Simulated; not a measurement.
# TaV2, a database entry at a rescaled volume

```
Ta V
1.0
     0.00000    3.55452    3.55452
     3.55452    0.00000    3.55452
     3.55452    3.55452    0.00000
Ta V
2 4
Direct
  0.00000 0.00000 0.00000
  0.25000 0.25000 0.25000
  0.62500 0.62500 0.62500
  0.12500 0.62500 0.62500
  0.62500 0.62500 0.12500
  0.62500 0.12500 0.62500
```

Method: PBE, no spin polarisation; PAW, plane waves to 420 eV, 8×8×8 Γ-centred mesh, fermi-dirac occupations (width 0.1 eV), atoms fixed.

- Electronic structure: It is a metal, with about 7.6 states/eV a cell as the mean within 0.25 eV of the Fermi level, mostly V d (61 %) and Ta d (20 %).
- Charges: Bader charges in e: Ta +0.13, V -0.06. In the mean Ta gives up most and V takes most.
- Stress: The pressure is 2.3 GPa (compression positive), so with the atoms held at these fractions the cell would first expand.
- Formation energy: -0.11 eV an atom against the elements' usual phases (free molecules for gases, crystals otherwise, with no correction for O₂ or N₂), so it is bound against them; other compounds may still compete. Relaxing would lower it.
- Contacts: V–V at 2.51 Å: least valence density 0.34 e/Å³ and ELF 0.22 there. Ta–V at 2.95 Å: least valence density 0.25 e/Å³ and ELF 0.32 there. Ta–Ta at 3.08 Å: least valence density 0.24 e/Å³ and ELF 0.31 there. These are pseudo-fields; inside the PAW spheres they differ from the all-electron ones.

Origin: a database entry at a rescaled volume. Caveats: no spin polarisation, so a magnetic state may lie lower.

Run time: the run behind this (6 atoms in its input) took 40 s on one thread (processor not recorded). The program was a development build.
